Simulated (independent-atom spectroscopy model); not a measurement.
# LaYO₃: photoelectron survey

Material: LaYO₃, density 5.873 g/cm³ (from a DFT-relaxed cell). Peak areas are calculated for a homogeneous solid (computed cross sections, dipole angular factors, TPP-2M paths, tabulated binding energies of the elements, no chemical shifts). The TPP-2M gap parameter is set to 0, which shortens the paths if the solid is an insulator. At this photon energy non-dipole terms are ignored and TPP-2M is extrapolated. Listed are full shells bound by more than 14 eV, with kinetic energy above 150 eV and area above 1 % of the strongest (a doublet is listed only if both partners pass the cuts on binding and kinetic energy, and then whole if its stronger partner passes 1 %); Auger lines and the 2s levels of N, O and F are left out, and shallow levels are bands in real solids.

Conditions: photon energy 2984.3 eV, 90° between source and analyser.

| binding energy (eV) | assignment | relative intensity |
| --- | --- | --- |
| 16.8 | La 5p3/2 | 3.8 |
| 19.3 | La 5p1/2 | 2.0 |
| 23.1 | Y 4p3/2 | 3.8 |
| 24.4 | Y 4p1/2 | 2.0 |
| 34.3 | La 5s | 2.3 |
| 43.8 | Y 4s | 3.0 |
| 102.5 | La 4d5/2 | 17.3 |
| 105.3 | La 4d3/2 | 12.4 |
| 155.8 | Y 3d5/2 | 9.2 |
| 157.7 | Y 3d3/2 | 6.5 |
| 196.0 | La 4p3/2 | 23.3 |
| 205.8 | La 4p1/2 | 12.1 |
| 274.7 | La 4s | 11.2 |
| 298.8 | Y 3p3/2 | 28.6 |
| 310.6 | Y 3p1/2 | 15.1 |
| 392.0 | Y 3s | 17.5 |
| 532.0 | O 1s | 36.0 |
| 836.0 | La 3d5/2 | 84.4 |
| 853.0 | La 3d3/2 | 59.8 |
| 1128.0 | La 3p3/2 | 79.6 |
| 1209.0 | La 3p1/2 | 39.2 |
| 1362.0 | La 3s | 29.4 |
| 2080.0 | Y 2p3/2 | 100.0 |
| 2156.0 | Y 2p1/2 | 49.6 |
| 2373.0 | Y 2s | 29.3 |
